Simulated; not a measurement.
**One run on MnPd (P4/mmm): spiral at q = 0**

Level of theory: DFT, PBEsol, all-electron LAPW, scalar-relativistic.

Command: `dft run input.yaml --threads 2 --pin off --max-ram 4096MiB --backend cpu --events-out ev --progress --plain --runs-dir out`

```yaml
crystal:
  lattice:
    - [2.877, 0.0, 0.0]
    - [0.0, 2.877, 0.0]
    - [0.0, 0.0, 3.585]
  atoms:
    - { symbol: Mn, position: [0.0, 0.0, 0.0], spin: 3.9, spin_axis: [1.0, 0.0, 0.0] }
    - { symbol: Pd, position: [0.5, 0.5, 0.5], spin: 0.4, spin_axis: [1.0, 0.0, 0.0] }
magnetization:
  noncollinear: true
  spin_spiral: { q: [0.0, 0.0, 0.0] }
kpoints:
  mp_grid: { grid: [9, 9, 7] }
scf:
  occupations: { method: fermi_dirac, width: 0.1 }
  lower_state_search: "off"
hamiltonian:
  xc: pbesol
  pseudopotentials: { kind: all_electron, lapw: { basis_error: 0.001 } }
output:
  eigenvalues: false
```

Log:

```
settings of this run that can trade accuracy for cost: output.eigenvalues: false. Do not mix this run's numbers with those of runs without the same settings; the input reference describes each key
LAPW: plane waves up to 8.287 Å⁻¹, error target 1.0e-3 eV per atom; small_component_spin mean_spin; Mn in spheres of 1.324 Å, 15 of its electrons in bands, Dirac shells []; Pd in spheres of 1.388 Å, 28 of its electrons in bands, Dirac shells [] (how accurate: hamiltonian.pseudopotentials.lapw.basis_error, Limitations)
Engine: dft
Pseudopotentials: kind: all_electron
Pseudopotential: Mn, LAPW, valence charge 15, lapw/all_electron/scalar/gaussian/Mn, Koelling and Harmon's equation, gaussian nucleus
Pseudopotential: Pd, LAPW, valence charge 28, lapw/all_electron/scalar/gaussian/Pd, Koelling and Harmon's equation, gaussian nucleus
Functional definition: PBEsol
  exchange = pbesol_x
  correlation = pbesol_c
Crystal: 2 atoms, lattice volume = 29.674 Å³
Basis set: ecut = 261.6225486397077 eV, 285 PW (Γ), exchange–correlation at level 2
Bands: 52, of which v1, the nominal top of the filled ones, is band 43 counted from 1 (42 counted from 0)
Symmetry: 16 space group operations
k-points: 60 of 567
Spin spiral: q = (0, 0, 0) of the reciprocal vectors; moments are told in the frame that turns with it, a site's in that at the site
Non-local potential: Mn, projectors of the file, none
Non-local potential: Pd, projectors of the file, none
Initial density: superposition of atomic densities (chi_scale 0.1, normalization cell)
Starting moments: Σ|m| = 4.3 μB on 2 of 2 sites
Initial wavefunctions: plane waves of lowest kinetic energy (no species holds an atomic orbital)
Functional: x = pbesol(κ = 0.804, μ = 0.12345679012345678), c = pbesol(β = 0.046)
iter 1 solved again at ethr=8.64e-2 eV; its pass at ethr=1.00e-1 eV (dr2=3.71e1 eV) is discarded
SCF iter   1: F=—  HF=-168745.578461 eV  |F-HF|=—  |Δ(HF+E_count)|=         —  Δρ=2.49e-1  dr2=3.71e1  dr2_m=9.36e-1  ethr=8.64e-2  |M|=1.99e0 ∫|m|=2.07e0 μB  β_m=0.30  ⟨swp⟩=2.0  Hψ=19152  notcnv=0
preconditioner: auto → Kerker (q_TF=auto, 2.902 Å⁻¹)  [metal: Δε(μ)=0.002 eV  Ē_g=5.983 eV  σ=0.100 eV  W_gap=0.00  n_scr=14 (ndim 8)  ℏωp=28.1 eV  f_vac=0.000  D(μ)=3.67/eV (n_scr^D=56)]
spin=Noncollinear: Kerker preconditioning applied to the charge; magnetization (m_x, m_y, m_z) channels mix plain (no charge-response kernel on spin).
SCF iter   2: F=—  HF=-168756.612259 eV  |F-HF|=—  |Δ(HF+E_count)|=    1.10e1  Δρ=1.96e-1  dr2=2.03e1  dr2_m=6.86e-1  ethr=8.64e-2  |M|=1.53e0 ∫|m|=1.59e0 μB  β_m=0.30  ⟨swp⟩=2.0  Hψ=9062  notcnv=0
iter 3 solved again at ethr=2.61e-3 eV; its pass at ethr=4.72e-2 eV (dr2=1.12e0 eV) is discarded
SCF iter   3: F=—  HF=-168739.183581 eV  |F-HF|=—  |Δ(HF+E_count)|=    1.74e1  Δρ=4.67e-2  dr2=1.12e0  dr2_m=1.22e-1  ethr=2.61e-3  |M|=3.64e0 ∫|m|=3.66e0 μB  β_m=0.30  ⟨swp⟩=2.0  Hψ=15172  notcnv=0
SCF iter   4: F=—  HF=-168738.430186 eV  |F-HF|=—  |Δ(HF+E_count)|=         —  Δρ=4.20e-2  dr2=1.74e-2  dr2_m=1.20e-1  ethr=2.60e-3  |M|=3.92e0 ∫|m|=3.95e0 μB  β_m=1.00  ⟨swp⟩=2.0  Hψ=9057  notcnv=0
the basis was enlarged: its passes take 7.1 MiB over the memory plan, 2 of 2 planned eigensolver slots
SCF iter   5: F=—  HF=-168738.653369 eV  |F-HF|=—  |Δ(HF+E_count)|=   2.23e-1  Δρ=1.66e-2  dr2=4.61e-2  dr2_m=1.88e-2  ethr=4.05e-5  |M|=4.24e0 ∫|m|=4.29e0 μB  β_m=1.00  ⟨swp⟩=3.0  Hψ=9586  notcnv=0
SCF iter   6: F=—  HF=-168738.693217 eV  |F-HF|=—  |Δ(HF+E_count)|=   3.98e-2  Δρ=8.00e-3  dr2=1.97e-2  dr2_m=4.35e-3  ethr=4.05e-5  |M|=4.35e0 ∫|m|=4.42e0 μB  β_m=0.30  ⟨swp⟩=2.7  Hψ=9414  notcnv=0
Mixer restart at iter 6: flushing history
spin-set hold released at iteration 6 (site moments contracting): the magnetisation degrees of freedom join the quasi-Newton model from the next iteration; the mixer history was flushed
SCF iter   7: F=—  HF=-168738.690841 eV  |F-HF|=—  |Δ(HF+E_count)|=   2.38e-3  Δρ=4.44e-3  dr2=1.15e-2  dr2_m=1.17e-3  ethr=4.05e-5  |M|=4.34e0 ∫|m|=4.42e0 μB  β_m=0.29  ⟨swp⟩=2.0  Hψ=9211  notcnv=0
SCF iter   8: F=—  HF=-168738.686179 eV  |F-HF|=—  |Δ(HF+E_count)|=   4.66e-3  Δρ=4.80e-3  dr2=2.68e-3  dr2_m=1.57e-3  ethr=2.67e-5  |M|=4.36e0 ∫|m|=4.43e0 μB  β_m=0.23  ⟨swp⟩=2.0  Hψ=9087  notcnv=0
SCF iter   9: F=—  HF=-168738.686268 eV  |F-HF|=—  |Δ(HF+E_count)|=   8.94e-5  Δρ=3.06e-3  dr2=6.79e-4  dr2_m=6.37e-4  ethr=6.23e-6  |M|=4.37e0 ∫|m|=4.44e0 μB  β_m=0.41  ⟨swp⟩=2.0  Hψ=9210  notcnv=0
SCF iter  10: F=—  HF=-168738.686887 eV  |F-HF|=—  |Δ(HF+E_count)|=   6.19e-4  Δρ=6.79e-4  dr2=8.37e-5  dr2_m=3.14e-5  ethr=1.58e-6  |M|=4.38e0 ∫|m|=4.45e0 μB  β_m=0.38  ⟨swp⟩=2.0  Hψ=9211  notcnv=0
SCF iter  11: F=—  HF=-168738.686915 eV  |F-HF|=—  |Δ(HF+E_count)|=   2.78e-5  Δρ=2.63e-4  dr2=2.67e-5  dr2_m=1.40e-7  ethr=1.95e-7  |M|=4.38e0 ∫|m|=4.45e0 μB  β_m=0.50  ⟨swp⟩=2.0  Hψ=9211  notcnv=0
SCF iter  12: F=—  HF=-168738.686913 eV  |F-HF|=—  |Δ(HF+E_count)|=   1.97e-6  Δρ=1.69e-4  dr2=1.13e-5  dr2_m=6.80e-8  ethr=6.21e-8  |M|=4.38e0 ∫|m|=4.45e0 μB  β_m=0.75  ⟨swp⟩=2.0  Hψ=9209  notcnv=0
SCF iter  13: F=—  HF=-168738.686912 eV  |F-HF|=—  |Δ(HF+E_count)|=   9.22e-7  Δρ=3.68e-5  dr2=6.30e-7  dr2_m=1.01e-8  ethr=2.64e-8  |M|=4.38e0 ∫|m|=4.45e0 μB  β_m=0.88  ⟨swp⟩=2.0  Hψ=9209  notcnv=0
SCF iter  14: F=—  HF=-168738.686912 eV  |F-HF|=—  |Δ(HF+E_count)|=   7.14e-8  Δρ=1.70e-5  dr2=1.69e-7  dr2_m=2.15e-9  ethr=1.47e-9  |M|=4.38e0 ∫|m|=4.45e0 μB  β_m=0.86  ⟨swp⟩=2.0  Hψ=9209  notcnv=0
iter 15 did not close the SCF: its close was put off for a basis of augmented plane waves that was refined there (scf_convergence_deferred on its scf_iter line)
SCF iter  15: F=-168738.686912 eV  HF=-168738.686912 eV  |F-HF|=4.45e-9  |Δ(HF+E_count)|=   5.02e-8  Δρ=1.61e-6  dr2=6.11e-10  dr2_m=2.92e-11  ethr=3.92e-10  |M|=4.38e0 ∫|m|=4.45e0 μB  β_m=0.93  ⟨swp⟩=2.0  Hψ=9209  notcnv=0
SCF iter  16: F=—  HF=-168738.686956 eV  |F-HF|=—  |Δ(HF+E_count)|=         —  Δρ=2.37e-6  dr2=3.71e-9  dr2_m=5.33e-11  ethr=1.06e-11 (applied; sched 1.42e-12)  |M|=4.38e0 ∫|m|=4.45e0 μB  β_m=0.93  ⟨swp⟩=2.0  Hψ=9209  notcnv=0
the basis was enlarged: its passes take 10.2 MiB over the memory plan, 2 of 2 planned eigensolver slots
SCF iter  17: F=-168738.686957 eV  HF=-168738.686957 eV  |F-HF|=8.27e-9  |Δ(HF+E_count)|=   6.34e-7  Δρ=2.80e-6  dr2=1.59e-10  dr2_m=5.34e-10  ethr=1.07e-11 (applied; sched 1.42e-12)  |M|=4.38e0 ∫|m|=4.45e0 μB  ⟨swp⟩=2.1  Hψ=9214  notcnv=0
SCF 1 converged in 17 iterations: F = -168738.686957 eV  dr2 = 1.59e-10
SCF converged after 17 iterations
Magnetization: |M| = 4.3788 μB,  M = (+4.3788, -0.0000, +0.0000) μB
Absolute magnetization: 4.4509 μB (∫|m|)
  site 0: m = (+3.9607, +0.0000, +0.0000) μB, |m| = 3.9607 μB  (R = 1.32 Å)
  site 1: m = (+0.3593, -0.0000, +0.0000) μB, |m| = 0.3593 μB  (R = 1.39 Å)
Free energy (F): -168738.686957 eV
Harris-Foulkes:  -168738.686957 eV  (|F-HF|=8.27e-9)
Internal energy: -168738.653469 eV  (E = F + TS)
E sigma→0 (E₀):  -168738.670213 eV
Entropy (-TS):   -0.033488 eV (-16.744 meV/atom)
Fermi energy:    18.237883 eV
--- Per-component energies (eV) ---
  E_band       = -3429.456785
  E_kinetic    = 175108.434987
  E_xc         = -5249.536021
  E_electrostatic = -338597.552435  (all electrons and nuclei)
  E_smearing   = -0.033488  (= −TS)
  E_closure    = 0.000000  (closes the sum)
  E_atoms      = -168724.008830  (free atoms, spherical and without spin; not in F)
  Σ components = -168738.686957   (vs F -168738.686957, Δ=0.00e0)
  Basis errors (estimates in eV, not in F): energy 2.5e-4 per atom: plane waves 2.1e-4 (1.1e-4 summed), levels above the bands 6.8e-29, relativity 1.6e-8, radial functions 4.3e-5, core shells 4.2e-8; eigenvalues (radial functions only) 1.3e-6; not estimated: angular momenta, meshes, grids; target (lapw.basis_error) 1.0e-3; muffin-tin radii Mn 1.324 Å, Pd 1.388 Å
settings of this run that can trade accuracy for cost: output.eigenvalues: false. Do not mix this run's numbers with those of runs without the same settings; the input reference describes each key
```

Site moments (μB): Mn1 3.96, Pd2 0.36. Cell moment 4.38 μB in the turning frame.

The runs typed with the search for lower states off end where their start leads. The magnetic state is the one that this cell and start allow. It needn't be the compound's measured order, which may need a larger cell or be absent.

It took 2.3 min on 2 threads of Arm Neoverse V1 (shared host), peak memory 0.75 GiB.
